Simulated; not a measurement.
input.yaml

```yaml
crystal:
  lattice:
    - [3.8313174605, 0.0, 0.0]
    - [-1.9156587303, 3.3180182508, 0.0]
    - [0.0, 0.0, 6.3326220002]
  atoms:
    - { symbol: Si, position: [0.33333333, 0.66666667, 0.0630095] }
    - { symbol: Si, position: [0.66666667, 0.33333333, 0.5630095] }
    - { symbol: Si, position: [0.33333333, 0.66666667, 0.4369905] }
    - { symbol: Si, position: [0.66666667, 0.33333333, 0.9369905] }
basis:
  ecutwfc: 420
kpoints:
  mp_grid: { grid: [12, 12, 6] }
hamiltonian:
  xc: pbe
scf:
  occupations: { method: gaussian, width: 0.02 }
output:
  forces: true
  stress: true
  eigenvalues: true
relax:
  adjacent_minimum: "off"
  f_tol: 0.01
  max_steps: 40
```

Run as
```bash
dft run input.yaml --threads 1 --pin off --max-ram 2560MiB --backend cpu --events-out ev --progress --plain --runs-dir out
```

All numbers below come from DFT PBE, scalar-relativistic, plane waves, PAW.

Abridged output:

```
Warning: output.stress: scf.convergence.dr2_threshold = 1e-7 eV (the SCF's general default) is looser than the 4e-10 eV advised for a printed stress (1e-10 eV for each atom of the cell: 4). ...
Pseudopotentials: kind: paw
Pseudopotential: Si, paw, valence charge 4, recommended cutoff 420 eV (normal)
Functional definition: PBE
Crystal: 4 atoms, lattice volume = 80.503 Å³
Basis set: ecut = 420 eV, 1581 PW (Γ), exchange–correlation on 54×54×90 points (8 copies of the dense FFT grid, shifted against one another)
Bands: 12, of which v1, the nominal top of the filled ones, is band 8 counted from 1 (7 counted from 0)
Symmetry: 24 space group operations
Space group: P63/mmc (ITA 194), of the structure as read, at distance tolerance 4.3e-5 Å
k-points: 76 of 864
Initial density: superposition of atomic densities (neutral atoms: chi_scale 0, normalization atom), corrected by the library's trained network
Initial wavefunctions: pseudopotential atomic-orbital guess
Functional: x = pbe(κ = 0.804, μ = 0.21951497), c = pbe(β = 0.06672455)
SCF iter   1: F=—  HF=-2543.189498 eV  |F-HF|=—  |Δ(HF+E_count)|=         —  Δρ=1.13e-3  dr2=9.19e-4  ethr=1.77e-3  ⟨swp⟩=6.5  Hψ=6726  notcnv=0
SCF iter   2: F=—  HF=-2543.190348 eV  |F-HF|=—  |Δ(HF+E_count)|=   8.49e-4  Δρ=4.81e-4  dr2=1.19e-4  ethr=5.74e-6  ⟨swp⟩=2.1  Hψ=2325  notcnv=0
SCF iter   3: F=—  HF=-2543.190584 eV  |F-HF|=—  |Δ(HF+E_count)|=   2.36e-4  Δρ=1.13e-4  dr2=6.08e-6  ethr=7.46e-7  ⟨swp⟩=2.1  Hψ=1538  notcnv=0
SCF iter   4: F=-2543.190605 eV  HF=-2543.190605 eV  |F-HF|=1.01e-7  |Δ(HF+E_count)|=   2.10e-5  Δρ=7.55e-6  dr2=6.13e-8  ethr=3.80e-8  ⟨swp⟩=2.0  Hψ=1502  notcnv=0
SCF iter   5: F=-2543.190605 eV  HF=-2543.190605 eV  |F-HF|=8.90e-9  |Δ(HF+E_count)|=   1.14e-7  Δρ=2.20e-6  dr2=3.81e-9  ethr=3.83e-10  ⟨swp⟩=2.1  Hψ=1497  notcnv=0
SCF iter   6: F=-2543.190605 eV  HF=-2543.190605 eV  |F-HF|=6.14e-11  |Δ(HF+E_count)|=   1.06e-8  Δρ=1.82e-7  dr2=2.13e-11  ethr=2.38e-11  ⟨swp⟩=1.0  Hψ=2716  notcnv=0
SCF 1 converged in 6 iterations: F = -2543.190605 eV  dr2 = 2.13e-11
relax step   1: F+E_penalty+E_count = -2543.19060486 eV  Δ(F+E_penalty+E_count) = +0.000e0 eV  max|allowed force component| = 4.851e-3 eV/Å  Δτ_max = 0.0000 Å  (6 SCF iters, dr2 threshold 2.50e-6 eV, accepted)
Initial density: handed on by an earlier stage of this run
Initial wavefunctions: those handed on with the density
SCF iter   1: F=—  HF=-2543.190607 eV  |F-HF|=—  |Δ(HF+E_count)|=         —  Δρ=8.09e-7  dr2=2.55e-10  ethr=1.14e-12  ⟨swp⟩=2.0  Hψ=4295  notcnv=0
SCF iter   2: F=-2543.190605 eV  HF=-2543.190605 eV  |F-HF|=1.32e-11  |Δ(HF+E_count)|=   2.32e-6  Δρ=4.45e-7  dr2=1.08e-10  ethr=1.14e-12  ⟨swp⟩=4.0  Hψ=2901  notcnv=0
SCF 2 converged in 2 iterations: F = -2543.190605 eV  dr2 = 1.08e-10
relax step   2: F+E_penalty+E_count = -2543.19060486 eV  Δ(F+E_penalty+E_count) = +3.638e-12 eV  max|allowed force component| = 4.852e-3 eV/Å  Δτ_max = 0.0000 Å  (2 SCF iters, accepted)
SCF converged after 2 iterations
Free energy (F): -2543.190605 eV
Harris-Foulkes:  -2543.190605 eV  (|F-HF|=1.32e-11)
Internal energy: -2543.190605 eV  (E = F + TS)
E sigma→0 (E₀):  -2543.190605 eV
Fermi energy:    6.637016 eV
--- Per-component energies (eV) ---
  E_band       = 18.013813
  E_kinetic    = 161.351822
  E_local      = -111.375263  (includes V_loc(G=0)·N_el)
  E_nonlocal   = 103.854090
  E_hartree    = 30.527735
  E_xc         = -220.708038
  E_vxc        = -186.922484  (∫ρ·V_xc dr)
  E_paw        = -2051.184221  (= ΣΔE_a)
  E_vpaw       = -9.949771  (= ΣTr[D̂ρ^β])
  E_aug_tail   = 0.000024  (compensation charges beyond the density's cutoff)
  E_ewald      = -455.656753
  E_smearing   =  0.000000  (= −TS)
--- Forces (eV/Å), atoms counted from 1 ---
  atom   1  Si     0.00000000     0.00000000    -0.00485227
  atom   2  Si     0.00000000     0.00000000    -0.00485227
  atom   3  Si     0.00000000     0.00000000     0.00485227
  atom   4  Si     0.00000000     0.00000000     0.00485227
--- Stress (GPa, compression-positive) ---
        1.411091       0.000000       0.000000
        0.000000       1.411091       0.000000
        0.000000       0.000000       1.480486
  P = ⅓ Tr σ = 1.4342 GPa (14.342 kbar)
--- Band table (eV; the first three rows and the last of 76) ---
  k-point 0: bands = ["-5.7655", "-3.4822", "-0.7859", "4.9106", "4.9106", "6.0775", "6.4286", "6.4286", "7.4580", "8.4297", "8.4297", "8.7691"]
  k-point 1: bands = ["-5.6757", "-3.8049", "-0.2945", "4.9803", "4.9803", "5.2211", "6.2614", "6.2614", "7.5487", "8.5803", "8.5803", "9.0793"]
  k-point 2: bands = ["-5.4093", "-4.4107", "0.8126", "3.7182", "5.1838", "5.1838", "5.8929", "5.8929", "7.8150", "8.7435", "8.9400", "8.9400"]
  k-point 75: bands = ["-2.3256", "-2.3256", "-0.9875", "-0.9875", "1.9537", "1.9537", "4.4357", "4.4357", "7.9903", "7.9903", "10.0409", "10.0409"]
--- Relaxed structure (2 steps of the walk, 2 accepted, 0 SCFs on fresh bases) ---
  F+E_penalty+E_count = -2543.19060486 eV   max|allowed force component| = 4.852e-3 eV/Å
  atoms:
    - { symbol: Si, position: [0.33333333, 0.66666666, 0.06300950] }
    - { symbol: Si, position: [0.66666666, 0.33333333, 0.56300950] }
    - { symbol: Si, position: [0.33333333, 0.66666666, 0.43699050] }
    - { symbol: Si, position: [0.66666666, 0.33333333, 0.93699050] }
```

The relaxation met its thresholds.

The run took 3.3 s on 1 thread of AMD EPYC 9R45 96-Core Processor (Zen 5), with other jobs on the host, peak memory 0.4 GiB.